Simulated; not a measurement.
# BAs: balancing the decomposition

All numbers below come from an electronic-structure code, DFT PBE, scalar-relativistic, plane waves, PAW. All cells share a 420 eV cutoff and Γ-centred k meshes spaced about 0.3 Å⁻¹ or finer (0.25 for metals, 2π included). No spin polarisation.

The zero of energy is the elements' standard structures at the same level; no fitted shifts are applied.

These are static total energies at zero pressure. The reference form of As is held partly by dispersion forces, which this level lacks.

A trial structure of BAs (reached from: BeTe type (F-43m); relaxed: space group F-43m (No. 216), a = 4.809 Å) has a formation energy of -0.027 eV/atom. At its composition the lowest mixture among the elements and 2 reference phases computed alike (others may be missing) consists of these:

| phase | source | ΔE_f (eV/atom) |
| --- | --- | --- |
| As (solid) | element | -0.001 |
| B6As (R-3m) | Materials Project | -0.174 |

The lowest database cell of As (-0.001) lies slightly below the reference, hence the non-zero entry.

Problem. Write the balanced decomposition and find its energy per atom, per formula unit and per mole of formula units.

Solution. Balancing B and As gives 6 BAs → 5 As + B6As. The left side holds 12 atoms, and the products take 5/12 (As) and 7/12 (B6As) of them. The mixture therefore lies at 5/12 × (-0.001) + 7/12 × (-0.174) = -0.102 eV/atom. The reaction energy is -0.102 − (-0.027) = -0.075 eV/atom. Times 2 atoms that is -0.150 eV per BAs, and times 96.485 it is -14 kJ per mole of BAs. Decomposition is downhill, so the trial structure is unstable against this mixture.

Cubic BAs is marginally bound relative to its elements, at -0.027 eV/atom, yet loses clearly to the subarsenide. Almost all of the driving force comes from B6As, since the arsenic released contributes next to nothing. The bonding makes this plausible: boron and arsenic have similar electronegativities, so BAs gains little from charge transfer, and its tetrahedral network must give up the icosahedral clusters of elemental boron. B6As keeps those clusters, with their multicentre bonds suited to electron-poor boron, and links them through arsenic.

The downhill reaction doesn't conflict with the existence of zinc-blende BAs, a well-known compound that can be grown as crystals. Breaking strong covalent bonds and rebuilding them into icosahedra probably hinders the conversion at moderate temperature. On strong heating BAs is indeed known to lose arsenic and form the subarsenide, helped by the entropy of arsenic vapour, a contribution separate from the static driving force found here. The reaction energy says nothing about the height of the barrier that keeps BAs intact.
